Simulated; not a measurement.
# HfO2 (Pca2_1): notebook, part 2 of 2

Earlier steps stand in the parts before.

## Step 3: Relaxation of cell and atoms, PBEsol+D4

Contents of input.yaml:

```yaml
crystal:
  lattice:
    - [5.21946336, 0.0, 0.0]
    - [0.0, 5.00476369, 0.0]
    - [0.0, 0.0, 5.03268505]
  atoms:
    - { symbol: Hf, position: [0.966994, 0.73252082, 0.74144035] }
    - { symbol: Hf, position: [0.533006, 0.73252082, 0.24144035] }
    - { symbol: Hf, position: [0.466994, 0.26747918, 0.74144035] }
    - { symbol: Hf, position: [0.033006, 0.26747918, 0.24144035] }
    - { symbol: O, position: [0.63212745, 0.9286454, 0.87926726] }
    - { symbol: O, position: [0.86787255, 0.9286454, 0.37926726] }
    - { symbol: O, position: [0.23394852, 0.53988305, 0.49229239] }
    - { symbol: O, position: [0.26605148, 0.53988305, 0.99229239] }
    - { symbol: O, position: [0.76605148, 0.46011695, 0.99229239] }
    - { symbol: O, position: [0.73394852, 0.46011695, 0.49229239] }
    - { symbol: O, position: [0.13212745, 0.0713546, 0.87926726] }
    - { symbol: O, position: [0.36787255, 0.0713546, 0.37926726] }
hamiltonian:
  xc: pbesol
  pseudopotentials: { kind: paw }
  dispersion: d4
kpoints:
  mp_grid: { grid: [5, 6, 5] }
scf:
  occupations: { method: fermi_dirac, width: 0.05 }
output:
  forces: true
  stress: true
relax:
  f_tol: 0.01
  max_steps: 40
  cell: { stress_tol: 0.05 }
```

Potentials or basis: built-in PAW.

On the command line:

```sh
$ dft run input.yaml --threads 2 --pin off --max-ram 5120MiB --backend cpu --events-out ev --progress --plain --runs-dir out
```

Output:

```text
Warning: RAYON_NUM_THREADS=2 ignored (pool sized by the plan → 2); use --threads N
Engine: dft, aarch64-unknown-linux-gnu
Pseudopotentials: kind: paw
Pseudopotential: Hf, paw, valence charge 26, recommended cutoff 420 eV (normal), Hf.paw
Pseudopotential: O, paw, valence charge 6, recommended cutoff 420 eV (normal), O.paw
Functional definition: PBEsol
  exchange = pbesol_x
  correlation = pbesol_c
Crystal: 12 atoms, lattice volume = 131.465 Å³
Basis set: ecut = 420 eV, 2577 PW (Γ), exchange–correlation on 72×72×72 points (8 copies of the dense FFT grid, shifted against one another)
Bands: 92, of which v1, the nominal top of the filled ones, is band 76 counted from 1 (75 counted from 0)
Symmetry: 4 space group operations
Space group: Pca21 (ITA 29), of the structure as read, at distance tolerance 5.1e-5 Å
k-points: 36 of 150 (time reversal used)
Non-local potential: Hf, projectors of the file, l = 0: 3, l = 1: 2, l = 2: 2, l = 3: 3
Non-local potential: O, projectors of the file, l = 0: 2, l = 1: 2, l = 2: 1
PAW form: soft (Blöchl's): semilocal exchange-correlation on the pseudo side does not see the compensation charge
PAW frozen core: Hf, regenerated for the run's functional, and the local potential with it (the file was generated under x = pbe(κ = 0.804, μ = 0.2195149727645171), c = pbe(β = 0.06672455060314922))
PAW frozen core: O, regenerated for the run's functional, and the local potential with it (the file was generated under x = pbe(κ = 0.804, μ = 0.2195149727645171), c = pbe(β = 0.06672455060314922))
PAW one-centre angular grid: Hf, 590 points (default); XC on 64 Gauss nodes
PAW one-centre angular grid: O, 110 points (default); XC on 64 Gauss nodes
Initial density: superposition of atomic densities (neutral atoms: chi_scale 0, normalization atom), corrected by the library's trained network
Initial wavefunctions: pseudopotential atomic-orbital guess
Functional: x = pbesol(κ = 0.804, μ = 0.12345679012345678), c = pbesol(β = 0.046)
SCF iter   1: F=—  HF=-66902.329448 eV  |F-HF|=—  |Δ(HF+E_count)|=         —  Δρ=1.85e-2  dr2=3.60e-1  ethr=1.77e-3  ⟨swp⟩=5.4  Hψ=10338  notcnv=0  defer=103
preconditioner: auto → Resta (q_TF=auto, 2.795 Å⁻¹)  ε∞=5.6  [insulator: Δε(μ)=4.197 eV  Ē_g=18.122 eV  σ=0.050 eV  W_gap=1.00  n_scr=52 (ndim 8)  ℏωp=38.9 eV  f_vac=0.038  D(μ)=0.00/eV (n_scr^D=0)  ε∞_Penn≈5.6]
SCF iter   2: F=—  HF=-66902.236638 eV  |F-HF|=—  |Δ(HF+E_count)|=   9.28e-2  Δρ=2.90e-3  dr2=4.74e-3  ethr=2.37e-4  ⟨swp⟩=2.0  Hψ=6103  notcnv=0  defer=347
SCF iter   3: F=—  HF=-66902.236901 eV  |F-HF|=—  |Δ(HF+E_count)|=   2.63e-4  Δρ=1.55e-3  dr2=1.78e-3  ethr=3.12e-6  ⟨swp⟩=2.0  Hψ=4718  notcnv=0  defer=347
SCF iter   4: F=—  HF=-66902.237457 eV  |F-HF|=—  |Δ(HF+E_count)|=   5.56e-4  Δρ=7.24e-4  dr2=5.15e-4  ethr=1.17e-6  ⟨swp⟩=2.9  Hψ=6602  notcnv=0  defer=347
SCF iter   5: F=—  HF=-66902.237133 eV  |F-HF|=—  |Δ(HF+E_count)|=   3.24e-4  Δρ=1.81e-4  dr2=4.63e-5  ethr=3.39e-7  ⟨swp⟩=2.1  Hψ=5144  notcnv=0  defer=347
SCF iter   6: F=—  HF=-66902.237316 eV  |F-HF|=—  |Δ(HF+E_count)|=   1.84e-4  Δρ=4.99e-5  dr2=4.20e-6  ethr=3.04e-8  ⟨swp⟩=2.0  Hψ=5701  notcnv=0  defer=347
SCF iter   7: F=—  HF=-66902.237316 eV  |F-HF|=—  |Δ(HF+E_count)|=   2.68e-8  Δρ=3.70e-5  dr2=1.36e-6  ethr=2.77e-9  ⟨swp⟩=2.0  Hψ=5141  notcnv=0  defer=347
SCF iter   8: F=-66902.237316 eV  HF=-66902.237316 eV  |F-HF|=1.23e-8  |Δ(HF+E_count)|=   2.00e-7  Δρ=6.02e-6  dr2=4.47e-8  ethr=6.58e-11  ⟨swp⟩=3.3  Hψ=13951  notcnv=0
[... 85 lines left out ...]
  E_hartree    = 10696.301466
  E_xc         = -1775.273827
  E_vxc        = -1814.373827  (∫ρ·V_xc dr)
  E_paw        = -28447.645034  (= ΣΔE_a)
  E_vpaw       = 5398.680463  (= ΣTr[D̂ρ^β])
  E_aug_tail   = 0.019732  (compensation charges beyond the density's cutoff)
  E_ewald      = -22567.626398
  E_disp       = -1.338563  (pairwise vdW)
  E_core_change = 5.286670  (= ΣΔE_core)
  E_smearing   = -0.000000  (= −TS)
  E_closure    = 0.000000  (closes the sum)
  Σ components = -66902.240711   (vs F -66902.240711, Δ=0.00e0)
--- Forces (eV/Å), atoms counted from 1 ---
  atom   1  Hf     0.00019360    -0.00055153    -0.00022784
  atom   2  Hf    -0.00019360    -0.00055153    -0.00022784
  atom   3  Hf     0.00019360     0.00055153    -0.00022784
  atom   4  Hf    -0.00019360     0.00055153    -0.00022784
  atom   5  O      0.00005975    -0.00041893     0.00007125
  atom   6  O     -0.00005975    -0.00041893     0.00007125
  atom   7  O     -0.00026784    -0.00024681     0.00015643
  atom   8  O      0.00026784    -0.00024681     0.00015643
  atom   9  O      0.00026784     0.00024681     0.00015643
  atom  10  O     -0.00026784     0.00024681     0.00015643
  atom  11  O      0.00005975     0.00041893     0.00007125
  atom  12  O     -0.00005975     0.00041893     0.00007125
  max |Σ_I F_I| component: 6.34e-7 eV/Å
--- Stress (GPa, compression-positive) ---
       -0.021440       0.000000      -0.000000
        0.000000      -0.016101       0.000000
       -0.000000       0.000000      -0.016251
  P = ⅓ Tr σ = -0.0179 GPa (-0.179 kbar)
--- Relaxed structure (6 steps of the walk, 6 accepted, 1 SCFs on fresh bases) ---
  F+E_penalty+E_count = -66902.24071091 eV   max|allowed force component| = 5.515e-4 eV/Å   (the final SCF, on the basis selected at the relaxed cell)
  cell:  # Å, volume = 131.2070 Å³
    - [5.214560185546944, 0.0, 0.0]
    - [0.0, 5.005129671331588, 0.0]
    - [0.0, 0.0, 5.027173000992739]
  atoms:
    - { symbol: Hf, position: [0.9671025350996175, 0.7322092262217187, 0.7428867847936652] }
    - { symbol: Hf, position: [0.5328974649003823, 0.7322092262217187, 0.24288678479366535] }
    - { symbol: Hf, position: [0.4671025350996177, 0.2677907737782813, 0.7428867847936652] }
    - { symbol: Hf, position: [0.03289746490038229, 0.2677907737782813, 0.24288678479366535] }
    - { symbol: O, position: [0.6311659376180878, 0.9271790633529899, 0.8788605277004868] }
    - { symbol: O, position: [0.8688340623819123, 0.9271790633529899, 0.3788605277004867] }
    - { symbol: O, position: [0.2349778350349678, 0.5411209455200331, 0.49125268750584766] }
    - { symbol: O, position: [0.26502216496503217, 0.5411209455200331, 0.9912526875058479] }
    - { symbol: O, position: [0.7650221649650321, 0.45887905447996696, 0.9912526875058479] }
    - { symbol: O, position: [0.7349778350349678, 0.45887905447996696, 0.49125268750584766] }
    - { symbol: O, position: [0.1311659376180878, 0.07282093664700996, 0.8788605277004868] }
    - { symbol: O, position: [0.3688340623819122, 0.07282093664700996, 0.3788605277004867] }
```

It took 2.6 min on 2 threads of Arm Neoverse V1, shared host; peak memory 0.64 GiB.

What came out:

```
Free energy                            : -66902.2407 eV
Relaxed volume                         : 10.93 Å³/atom
Relaxed cell                           : a = 5.215 Å, b = 5.005 Å, c = 5.027 Å, α = 90.00°, β = 90.00°, γ = 90.00°
Space group after relaxing (to 0.05 Å) : Pca2_1 (No. 29)
Energy gained by relaxing              : 0.3 meV/atom
Ionic steps                            : 7
Pressure after relaxing                : 0.0 GPa
Band gap on the k mesh                 : 4.38 eV
```

The path:
```tsv
step	energy change (eV)	largest force (eV/Å)	volume (Å³)
1	0.0000	0.0926	131.46
2	-0.0031	0.0531	131.30
3	-0.0041	0.0189	131.28
4	-0.0047	0.0211	131.19
5	-0.0046	0.0385	131.20
6	-0.0047	0.0007	131.21
7	-0.0034	0.0006	131.21
```

Final structure:
```cif
data_structure
_symmetry_space_group_name_H-M 'P 1'
_symmetry_Int_Tables_number 1
_cell_length_a 5.2146
_cell_length_b 5.0051
_cell_length_c 5.0272
_cell_angle_alpha 90.000
_cell_angle_beta 90.000
_cell_angle_gamma 90.000
_cell_volume 131.21
loop_
_atom_site_label
_atom_site_type_symbol
_atom_site_fract_x
_atom_site_fract_y
_atom_site_fract_z
_atom_site_occupancy
Hf1 Hf 0.96710 0.73221 0.74289 1
Hf2 Hf 0.53290 0.73221 0.24289 1
Hf3 Hf 0.46710 0.26779 0.74289 1
Hf4 Hf 0.03290 0.26779 0.24289 1
O1 O 0.63117 0.92718 0.87886 1
O2 O 0.86883 0.92718 0.37886 1
O3 O 0.23498 0.54112 0.49125 1
O4 O 0.26502 0.54112 0.99125 1
O5 O 0.76502 0.45888 0.99125 1
O6 O 0.73498 0.45888 0.49125 1
O7 O 0.13117 0.07282 0.87886 1
O8 O 0.36883 0.07282 0.37886 1
```

Caveat: odd divisions of the mesh miss points on the zone boundary, where band edges often lie, so the gap on the mesh can be too wide; the plane-wave basis is chosen anew once the cell has moved, so the energies of steps on either side of that aren't comparable; the pressure holds a Pulay correction of +0.9 GPa for the finite cutoff; spin-orbit coupling is left out, which moves the levels of the heavy elements; the PAW data sets come from PBE, with cores solved anew for the run's functional, which leaves a small shift of forces and pressure.
